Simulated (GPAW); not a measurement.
Write an ASE script for GPAW 26.7.0 that does the following.

```
Task                : equation of state
Functional          : r2SCAN
Potentials or basis : GPAW PAW data sets (gpaw-data 1.2.1)
Cutoff              : 600 eV
Basis               : pw
k mesh              : 6 × 6 × 5
Occupations         : fermi-dirac, width 0.05 eV
Spin                : no spin polarisation
Maxiter             : 150
Eos scales          : [0.94, 0.96, 0.98, 1.0, 1.02, 1.04, 1.06]
```

The system is Ga.

```xyz
4
Lattice="3.8170 -2.3266 0.0000 3.8170 2.3266 0.0000 0.0000 0.0000 4.4883" Properties=species:S:1:pos:R:3 pbc="T T T"
Ga    2.5773   -1.5260    1.1221
Ga    2.5773    1.5260    3.3662
Ga    5.0566    1.5260    3.3662
Ga    5.0566   -1.5260    1.1221
```

This isn't the form of Ga at room conditions, which is orthorhombic.

These files were run (other wordings do the same):

run.py

```python
from ase import Atoms
from ase.eos import EquationOfState
from ase.io import Trajectory
from ase.units import GPa
from gpaw import GPAW, PW

atoms = Atoms(['Ga', 'Ga', 'Ga', 'Ga'],
              cell=[[3.81695661, -2.32662955, 0.0],
                    [3.81695661, 2.32662955, 0.0],
                    [0.0, 0.0, 4.488254]],
              scaled_positions=[[0.66555049, 0.00968539, 0.25],
                                [0.00968539, 0.66555049, 0.75],
                                [0.33444951, 0.99031461, 0.75],
                                [0.99031461, 0.33444951, 0.25]],
              pbc=True)

traj = Trajectory('eos.traj', 'w')
volumes, energies = [], []
for x in [0.94, 0.96, 0.98, 1.0, 1.02, 1.04, 1.06]:
    a = atoms.copy()
    a.set_cell(atoms.cell * x**(1 / 3), scale_atoms=True)
    calc = GPAW(mode=PW(600),
                xc='MGGA_X_R2SCAN+MGGA_C_R2SCAN',
                kpts={'size': (6, 6, 5), 'gamma': True},
                occupations={'name': 'fermi-dirac', 'width': 0.05},
                nbands=16,
                convergence={'density': 1e-05, 'energy': 1e-05},
                maxiter=150,
                txt=f'eos-{x:.2f}.txt')
    a.calc = calc
    energies.append(a.get_potential_energy(force_consistent=True))
    volumes.append(a.get_volume())
    p = -a.get_stress()[:3].mean() / GPa
    calc.write(f'eos-{x:.2f}.gpw')
    traj.write(a)
    print(f'{x:.2f} {volumes[-1]:10.4f} A^3 {energies[-1]:14.6f} eV {p:9.3f} GPa', flush=True)

v0, e0, B = EquationOfState(volumes, energies, eos='birchmurnaghan').fit()
print(f'V0 = {v0:.4f} A^3, E0 = {e0:.6f} eV, B0 = {B / GPa:.2f} GPa')
```

Potentials or basis: GPAW PAW data sets (gpaw-data 1.2.1), pw.

Run with:

```sh
$ OMP_NUM_THREADS=1 python run.py
```

It gave:

The equilibrium volume is 20.10 Å³/atom (rough: see the caveat). The bulk modulus at fixed shape and positions is 62 GPa (rough).

Caveat: the cell was scaled at fixed shape and fractional positions, which overstates the stiffness of a crystal with free parameters, most of all of layers and chains; the PAW data sets were made with another functional, which shifts forces and pressure a little.

Run time: 16 min on 1 thread of Intel(R) Xeon(R) Platinum 8488C (Sapphire Rapids), on a shared host, peak memory 0.61 GiB.
